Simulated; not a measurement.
⁴¹K NMR of the central transition in K2LiAlH6

Cell: a Materials Project structure (computed, not necessarily an observed phase).

```cif
data_K2LiAlH6
_symmetry_space_group_name_H-M 'R-3m:H'
_symmetry_Int_Tables_number 166
_cell_length_a 5.5484
_cell_length_b 5.5484
_cell_length_c 27.0436
_cell_angle_alpha 90.000
_cell_angle_beta 90.000
_cell_angle_gamma 120.000
loop_
_atom_site_label
_atom_site_type_symbol
_atom_site_symmetry_multiplicity
_atom_site_Wyckoff_symbol
_atom_site_fract_x
_atom_site_fract_y
_atom_site_fract_z
K1 K 6 c 0.0000 0.0000 0.1271
K3 K 6 c 0.0000 0.0000 0.2865
Li Li 6 c 0.0000 0.0000 0.4079
Al7 Al 3 a 0.0000 0.0000 0.0000
Al8 Al 3 b 0.0000 0.0000 0.5000
H9 H 18 h 0.8178 0.6356 0.3706
H15 H 18 h 0.8557 0.7115 0.5393
```

One atom of each set is listed; the run and its k-mesh use a cell of 20 atoms with edges of 9.57, 9.57, 9.57 Å.

Computed with an electronic-structure code: DFT, r2SCAN, plane waves and PAW, scalar-relativistic, 500 eV cutoff, Γ-centred 6×6×6 k-points, Fermi–Dirac smearing 0.02 eV.

⁴¹K has I = 3/2 and Q = 73.40 mb (Pyykkö 2018); at 16.4 T its Larmor frequency is ν₀ = 17.9 MHz. Only the quadrupole interaction is simulated: positions count from each site's isotropic chemical shift, and shift anisotropy, dipolar and J coupling are left out, though they dominate static lines narrower than about 10 kHz.

Simulated pattern of one K site (static powder, Gaussian broadening 0.04 kHz):

| offset (kHz) | height |
| --- | --- |
| -0.5438 | 2 |
| -0.5157 | 34 |
| -0.4876 | 100 |
| -0.4595 | 83 |
| -0.4315 | 59 |
| -0.4034 | 48 |
| -0.3753 | 43 |
| -0.3472 | 39 |
| -0.3191 | 36 |
| -0.2910 | 34 |
| -0.2629 | 33 |
| -0.2349 | 32 |
| -0.2068 | 31 |
| -0.1787 | 30 |
| -0.1506 | 29 |
| -0.1225 | 29 |
| -0.0944 | 29 |
| -0.0663 | 29 |
| -0.0383 | 29 |
| -0.0102 | 27 |
| 0.0179 | 24 |
| 0.0460 | 23 |
| 0.0741 | 24 |
| 0.1022 | 26 |
| 0.1303 | 28 |
| 0.1583 | 30 |
| 0.1864 | 34 |
| 0.2145 | 41 |
| 0.2426 | 59 |
| 0.2707 | 71 |
| 0.2988 | 24 |
| 0.3269 | 1 |

**Question.** Which |C_Q| and η does the pattern imply?

**Answer.** The pattern spans 0.775 kHz before broadening and its centre of gravity is at -0.149 kHz, which fixes P_Q; the places of the horns and steps fix η. That gives P_Q = 0.326 MHz, |C_Q| = 0.326 MHz and η = 0.00, the values that the calculation gives site K1 (12 H at 2.78–2.83 Å). The other sites have |C_Q| = 0.992 MHz. The sign of C_Q can't be read from the pattern.

An axis of threefold or higher order runs through K1, so V_zz lies along it and η is zero.

Cost: the run behind this (20 atoms in its input) took 73 s on one thread of AMD EPYC 7R13 (Zen 3). Launch command: `dft run input.yaml --threads 1 --pin off --max-ram 2560MiB --backend cpu --events-out ev --progress --plain --runs-dir out`. The host was shared, so the time is rough. The program was a development build.
